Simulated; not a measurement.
A run of the program:

Contents of input.yaml:

```yaml
crystal:
  lattice:
    - [0.0, 3.0393308489, 3.0393308489]
    - [3.0393308489, 0.0, 3.0393308489]
    - [3.0393308489, 3.0393308489, 0.0]
  atoms:
    - { symbol: Lu, position: [0.0, 0.0, 0.0] }
    - { symbol: Sb, position: [0.5, 0.5, 0.5] }
hamiltonian:
  xc: pbesol
  pseudopotentials: { kind: paw_fr }
magnetization:
  noncollinear: true
  spin_orbit: true
kpoints:
  mp_grid: { grid: [6, 6, 6] }
  band_path:
    path:
      - [[0.0, 0.0, 0.0], [0.5, 0.0, 0.5], [0.5, 0.25, 0.75], [0.375, 0.375, 0.75], [0.0, 0.0, 0.0], [0.5, 0.5, 0.5], [0.625, 0.25, 0.625], [0.5, 0.25, 0.75], [0.5, 0.5, 0.5], [0.375, 0.375, 0.75]]
      - [[0.625, 0.25, 0.625], [0.5, 0.0, 0.5]]
    npoints: 14
scf:
  occupations: { method: fermi_dirac, width: 0.05 }
  n_extra_bands: 6
output:
  forces: true
  stress: true
  eigenvalues: true
  fatbands: true
  write_density: true
  write_potential: true
  elf: true
  volumetric_format: npy
```

Potentials or basis: built-in PAW.

Run with:

```sh
$ dft run input.yaml --threads 2 --pin off --max-ram 5632MiB --backend cpu --events-out ev --progress --plain --runs-dir out
```

Hardware: 2 threads of Intel(R) Xeon(R) Platinum 8488C (Sapphire Rapids), on a shared host.

Estimate the wall time of this run.

It took 26 s on 2 threads of Intel(R) Xeon(R) Platinum 8488C (Sapphire Rapids), on a shared host, peak memory 0.72 GiB. Counts: scf iterations 8, plane waves 1067, k points 16, bands 46.
